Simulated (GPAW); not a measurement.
**ZnSO4: single point with PBE**

ZnSO4:

```
CELL_PARAMETERS angstrom
0.00000 3.87280 3.87280
3.87280 0.00000 3.87280
3.87280 3.87280 0.00000
ATOMIC_POSITIONS crystal
Zn 0.75319 0.74755 0.75252
S 0.99485 0.00461 0.00531
O 0.33270 0.90043 0.88372
O 0.88977 0.32920 0.89475
O 0.89111 0.89494 0.88212
O 0.90231 0.88965 0.31752
```

The cell comes from a database or a generator and needn't be the stable form of this composition.

The cell isn't the ideal one: atoms moved at random, drawn with an rms of 0.05 Å.

```json
{
  "Program": "GPAW 26.7.0",
  "Task": "single point",
  "Functional": "PBE",
  "Potentials or basis": "GPAW PAW data sets (gpaw-data 1.2.1)",
  "Cutoff": "800 eV",
  "Basis": "pw",
  "k mesh": "6 × 6 × 6",
  "Occupations": "fermi-dirac, width 0.05 eV",
  "Spin": "no spin polarisation"
}
```

The pressure is 5.4 GPa, the largest force is 5.925 eV/Å and the band gap on the k mesh is 4.47 eV, direct.

Forces in eV/Å, atoms in the order of the input:
```
Zn  -0.014 -0.436 -0.041
S   -5.061 -1.741  2.541
O    0.691 -0.853 -0.823
O    0.637 -0.622  0.327
O    1.112  0.975  0.910
O    2.635  2.677 -2.914
```

Stress tensor (GPa, compression positive):
```
 5.14  1.54 -1.23
 1.54  5.54 -5.21
-1.23 -5.21  5.45
```

Levels at points of the mesh, in eV from the valence-band top:
| k point | band 17 | band 18 | band 19 | band 20 | band 21 | band 22 | band 23 | band 24 | band 25 | band 26 |
| --- | --- | --- | --- | --- | --- | --- | --- | --- | --- | --- |
| (0.00, 0.00, 0.00) | -1.42 | -1.34 | -0.31 | -0.10 | 0.00 | 4.47 | 7.09 | 7.84 | 8.13 | 8.33 |
| (0.00, 0.00, 0.50) | -1.66 | -1.60 | -0.33 | -0.13 | 0.00 | 5.92 | 7.48 | 8.55 | 9.09 | 9.39 |
| (0.00, 0.50, 0.00) | -1.87 | -1.70 | -0.44 | -0.19 | -0.01 | 5.97 | 7.49 | 8.54 | 9.11 | 9.55 |
| (0.00, 0.50, 0.50) | -2.56 | -2.19 | -0.52 | -0.16 | -0.04 | 7.08 | 7.54 | 8.78 | 9.71 | 9.90 |
| (0.50, 0.00, 0.00) | -1.95 | -1.85 | -0.38 | -0.30 | -0.15 | 5.95 | 7.51 | 8.55 | 9.25 | 9.52 |
| (0.50, 0.00, 0.50) | -2.45 | -2.29 | -0.32 | -0.25 | -0.12 | 7.05 | 7.54 | 8.80 | 9.73 | 9.93 |
| (0.50, 0.50, 0.00) | -2.43 | -2.30 | -0.43 | -0.19 | -0.08 | 7.08 | 7.54 | 8.81 | 9.73 | 9.82 |
| (0.50, 0.50, 0.50) | -1.97 | -1.84 | -0.47 | -0.17 | -0.07 | 6.03 | 7.51 | 8.56 | 9.15 | 9.58 |

Run time: 9.2 min on 1 thread of Arm Neoverse V1, with other jobs on the host, peak memory 0.8 GiB.

A k mesh can miss the band edges.
